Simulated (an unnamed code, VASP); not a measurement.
## NiH2O2: VASP beside the unnamed code

```
Ni O H
1.0
     3.16795    0.00000    0.00000
    -1.58397    2.74352    0.00000
     0.00000    0.00000    4.66661
Ni O H
1 2 2
Cartesian
  0.0000 0.0000 0.0000
  1.5840 0.9145 3.6619
  0.0000 1.8290 1.0047
  1.5840 0.9145 2.5494
  0.0000 1.8290 2.1172
```

Change from the starting cell: volume scaled by 1.04.

Alike in both runs: task single point; functional PBEsol; k mesh 10 × 10 × 6; occupations fermi-dirac, width 0.05 eV; collinear spin, ferromagnetic start.

|  | VASP | unnamed code |
| --- | --- | --- |
| version | VASP 6.6.1 | unnamed code |
| potentials or method | VASP PAW PBE potentials, release 64 (Ni, O, H) | unnamed-code PAW |
| plane-wave cutoff (eV) | 520 | 420 |
| valence electrons in the cell | 24 | 32 |

```tsv
	VASP	unnamed code	unnamed code less VASP
gap on the k mesh at the Fermi level (eV)	0.74	0.78	+0.035
least direct gap on the mesh (eV)	1.12	1.15	+0.029
pressure (GPa)	-17.2	-17.3	-0.04
largest component of the traceless stress (GPa)	21.33	21.90	+0.573
rms of the force components (eV/Å)	1.774	1.814	+0.0404
net moment per atom (μB)	0.40	0.40	0.000
size of the moment on the site where the two differ most (μB)	0.17	0.10	-0.069
```

Site moments also hang on the region over which each program counts them. Atom by atom the forces differ by 0.041 eV/Å (rms over components). With one functional, cell and mesh, what is left measures potentials, basis and numerics. The two sets of potentials don't hold the same shells in valence.

Caveats: a cell with one magnetic atom can't hold antiferromagnetic order, which such compounds often take; the PAW data sets were made with another functional, which shifts forces and pressure a little (VASP); the pressure holds a Pulay correction of +0.8 GPa for the finite cutoff (unnamed code); the PAW data sets come from PBE, with cores solved anew for the run's functional, which leaves a small shift of forces and pressure (unnamed code); forces of over 1 eV/Å show positions far from the minimum, so gaps and moduli don't describe the material at rest (unnamed code). A k mesh can miss the band edges.

Cost of the runs:

|  | VASP | unnamed code |
| --- | --- | --- |
| wall time | not given | 10 s |
| run on | 2 cores (one MPI rank each) | 1 thread |
| processor | AMD EPYC 9R45 (Zen 5) | Intel Xeon at 2.3 GHz |
| launch command | `mpirun -np 2 vasp_std > vasp.out` | `dft run input.yaml --threads 1 --pin off --max-ram 3584MiB --backend cpu --events-out ev --progress --plain --runs-dir out` |

Each time is that of a single run on a shared host, so it is rough. A time includes anything else that the run computed. The unnamed code was a development build.
